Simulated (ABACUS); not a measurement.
**SnS2 (Berndtite-2T): equation of state with PBE**

The system is SnS2 (Berndtite-2T).

```
Sn S
1.0
     3.63900    0.00000    0.00000
    -1.81950    3.15147    0.00000
     0.00000    0.00000    5.86800
Sn S
1 2
Direct
  0.00000 0.00000 0.00000
  0.66667 0.33333 0.75000
  0.33333 0.66667 0.25000
```

| Item | Value |
| --- | --- |
| Program | ABACUS 3.10.1 |
| Task | equation of state |
| Functional | PBE |
| Potentials or basis | PseudoDojo NC SR 0.4.1 PBE standard |
| Cutoff | 993 eV |
| Density cutoff | 3973 eV |
| Basis | plane waves |
| k mesh | 8 × 8 × 5 |
| Occupations | fermi-dirac, width 0.05 eV |
| Spin | no spin polarisation |
| Radial cutoff of the potentials (pseudo_rcut) | 10 bohr |
| SCF threshold on the density | 1e-08 |
| Max SCF steps | 100 |
| Eigensolver | dav |
| Mixing | broyden |
| Mixing share | 0.7 |
| Symmetry key | 1 |
| Bands | 17 |

The equilibrium volume is 23.72 Å³/atom (rough: see the caveat) and the bulk modulus at fixed shape and positions is 72 GPa (rough).

Energy against volume, from the lowest point:
| volume (Å³/atom) | energy (meV/atom) |
| --- | --- |
| 21.086 | 81.74 |
| 21.535 | 54.03 |
| 21.983 | 32.78 |
| 22.432 | 17.32 |
| 22.880 | 7.05 |
| 23.329 | 1.44 |
| 23.778 | 0.00 |

All runs of the series together: 100 s on 4 threads of Intel(R) Xeon(R) Platinum 8559C (Emerald Rapids), on a shared host.

Caveat: the minimum lies near or beyond the end of the volumes run; the cell was scaled at fixed shape and fractional positions, which overstates the stiffness of a crystal with free parameters, most of all of layers and chains; this functional lacks dispersion, which binds the layers, so the pressure and a relaxed spacing across them are unreliable.
